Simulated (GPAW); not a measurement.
Runs of GPAW 26.7.0 on TaSe2. Symmetry: P-3m1, No. 164, trigonal system. The conventional cell has a = 3.510 Å, b = 3.510 Å, c = 6.600 Å, α = 90.00°, β = 90.00°, γ = 120.00°. Around Ta (site symmetry -3m) lie 6 Se at 2.60 Å. Se (site symmetry 3m) is surrounded by 3 Ta at 2.60 Å. The cell is a database's computed one.

| task | level | potentials or basis | spin | k mesh | smearing | data set | band path | band points | spin axis theta (degrees) | spin axis phi (degrees) | gap on the mesh (eV) | pressure (GPa) | largest force (eV/Å) |
| --- | --- | --- | --- | --- | --- | --- | --- | --- | --- | --- | --- | --- | --- |
| single point | PBE | GPAW PAW data sets (gpaw-data 1.2.1), pw | off | 9 × 9 × 4 | gaussian 0.025 eV | - | - | - | - | - | none | 1.4 | 0.34 |
| electron localisation function | mBEEF | GPAW PAW data sets (gpaw-data 1.2.1), other valence, pw | off | 9 × 9 × 4 | fermi-dirac 0.05 eV | Ta 5 | - | - | - | - | none | -1.1 | 0.23 |
| single point | PBE | GPAW PAW data sets (gpaw-data 1.2.1), pw | off | 9 × 9 × 4 | gaussian 0.027 eV | - | - | - | - | - | none | 1.4 | 0.34 |
| band structure | r2SCAN | GPAW PAW data sets (gpaw-data 1.2.1), pw | SOC, no magnetisation | 7 × 7 × 3 | fermi-dirac 0.05 eV | - | GMKGALHA,LM,KH | 80 | 90 | 0 | - | (a) | 0.04 |
| single point | PBE | GPAW PAW data sets (gpaw-data 1.2.1), pw | off | 9 × 9 × 4 | gaussian 0.015 eV | - | - | - | - | - | none | 1.4 | 0.34 |
| single point | PBE | GPAW PAW data sets (gpaw-data 1.2.1), pw | off | 9 × 9 × 4 | gaussian 0.013 eV | - | - | - | - | - | none | 1.4 | 0.34 |
| single point | PBE | GPAW PAW data sets (gpaw-data 1.2.1), pw | off | 9 × 9 × 4 | gaussian 0.017 eV | - | - | - | - | - | none | 1.4 | 0.34 |
| single point | PBE | GPAW PAW data sets (gpaw-data 1.2.1), pw | off | 9 × 9 × 4 | gaussian 0.024 eV | - | - | - | - | - | none | 1.4 | 0.34 |

Alike in all rows: cell as given; cutoff (eV) 600.

**Question.** Estimate the missing entries.

**Answer.** (a) 0.0.

Caveats: this functional lacks dispersion, which binds the layers, so the pressure and a relaxed spacing across them are unreliable (some runs); the PAW data sets were made with another functional, which shifts forces and pressure a little (some runs); spin-orbit coupling was added after a scalar SCF, so levels and gaps hold it while energy, forces, pressure and moments don't (some runs); this program's spin-orbit splittings come out too wide for heavy elements (some runs).

A k mesh can miss the band edges, and rows without SOC leave out spin-orbit coupling on Se, Ta.

A gap of «none» marks a metal or a gap under the smearing width.

The runs don't all hold the same shells in valence.

Cost: 8 timed runs behind this (inputs of 3 atoms) took 29 s to 2.4 min of wall time each (median 30 s), on one thread of Arm Neoverse V2. Among them: PBE single point (6 runs), 29 to 30 s each; r2SCAN band structure, 2.4 min. This isn't a like-for-like benchmark. The hosts were shared with other jobs, which can slow a run.
